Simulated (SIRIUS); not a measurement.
The system is HfS2.

```
Hf S
1.0
     3.63966    0.00000    0.00000
    -1.81983    3.15204    0.00000
     0.00000    0.00000    6.05556
Hf S
1 2
Direct
  0.00000 0.00000 0.00000
  0.33333 0.66667 0.23605
  0.66667 0.33333 0.76395
```

The cell is a database's computed one.

Base run:

* Program: SIRIUS 7.12.0
* Functional: PBE
* Potentials or basis: all-electron FP-LAPW (no relativity for the valence, core without relativity)
* Cutoff: 180 eV
* Basis: apw+lo standard
* k mesh: 8 × 8 × 5
* Occupations: fermi-dirac, width 0.05 eV
* Spin: no spin polarisation

Its results: band gap on the k mesh 1.02 eV, indirect (least direct gap 1.64 eV); largest force 0.563 eV/Å.

Task: The run is repeated on the same cell with these changes: potentials or basis from all-electron FP-LAPW (no relativity for the valence, core without relativity) to all-electron FP-LAPW (Koelling-Harmon valence); valence relativity from none to koelling_harmon. What comes out?

Result: Band gap on the k mesh 1.20 eV, indirect (least direct gap 1.92 eV); largest force 0.211 eV/Å.

Caveats: spin-orbit coupling is left out, which moves the levels of the heavy elements; relativity is left out for the valence states, which matters for the heavier elements (some runs); relativity is left out for the core states (some runs).

Run times: of two timed runs behind this (PBE band structure; inputs of 3 atoms), the shorter needed 3.5 min of wall time and the longer 4.7 min, on one thread of Arm Neoverse V1. The hosts were shared with other jobs.
